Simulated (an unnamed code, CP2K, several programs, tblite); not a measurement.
Energy against volume for CsPbF₃ (started from an entry of an open crystallographic database), at fixed shape and fractional coordinates, computed by several methods (PBE and r2SCAN, where shown, with plane waves in the unnamed code); the cell shown is that of r2SCAN. With free coordinates or axes held, a curve is too stiff, and on another method's shape its minimum isn't the method's own volume. Space group R3c (No. 161), trigonal; a = 6.910 Å, c = 16.006 Å in the conventional setting, 22.06 Å³ an atom. Cs is surrounded by 9 F at 3.07–3.60 Å; Pb is surrounded by 6 F at 2.33–2.57 Å; F is surrounded by 2 Pb at 2.33–2.57 Å and 3 Cs at 3.07–3.60 Å. The values are computed, spin-unpolarised, and not measurements. Energies count from each curve's lowest point; fits are third-order Birch-Murnaghan.

Space group R3c:H (No. 161). a = 6.910 Å, b = 6.910 Å, c = 16.006 Å, α = 90.00°, β = 90.00°, γ = 120.00°
```
atom  site  symmetry       x       y       z
  Cs    6a        3.  0.3333  0.6667  0.9091
  Pb    6a        3.  0.3333  0.6667  0.6585
   F   18b         1  0.5380  0.9601  0.2503
```

light PBE (260 eV, its own mesh), on the shape of the cell shown:
```
V (Å³/atom)  E (meV/atom)
     20.300         66.19
     21.182         53.66
     22.065         28.52
     22.947          0.00
     23.830         30.31
     24.712         49.35
```
The points scatter about a smooth fit, as a low cutoff and a light mesh can make them, so no fit is quoted.

Q: PBE/SZV (CP2K), on the shape of the cell shown, gives
```tsv
V (Å³/atom)	E (meV/atom)
19.417	152.51
20.741	64.30
22.065	17.23
23.389	0.00
24.712	4.20
```
What equilibrium volume and bulk modulus follow?

A: V₀ = 23.74 Å³ an atom and B₀ = 43 GPa.

PBE/DZVP (CP2K), on the shape of the cell shown:
```
V (Å³/atom)  E (meV/atom)
     19.417        103.12
     20.741         37.26
     22.065          6.08
     23.389          0.00
     24.712         11.86
```
V₀ = 23.11 Å³ an atom and B₀ = 40 GPa.

GFN2-xTB (tblite), on the shape of the cell shown, as a cluster of 120 atoms at the zone centre:
```
V (Å³/atom)  E (meV/atom)
     19.417          0.00
     20.741         47.28
     22.065         41.63
     23.389         23.76
     24.712          4.50
```
The points scatter about a smooth fit, so no fit is quoted.

r2SCAN, on the shape of its own relaxed cell:

| V (Å³/atom) | E (meV/atom) |
| --- | --- |
| 20.741 | 13.30 |
| 21.403 | 3.17 |
| 22.065 | 0.00 |
| 22.727 | 2.69 |
| 23.389 | 10.29 |

V₀ = 22.07 Å³ an atom and B₀ = 47 GPa.

Wall-clock times, where recorded: PBE single point in the unnamed code (6 runs, 10 atoms), 1.1 to 2.8 s each on 2 threads; r2SCAN single point in the unnamed code (5 runs, 10 atoms), 16 to 18 s each on 2 threads. They ran on Arm Neoverse V1. The hosts were shared, so the times are rough. The unnamed code was a development build.
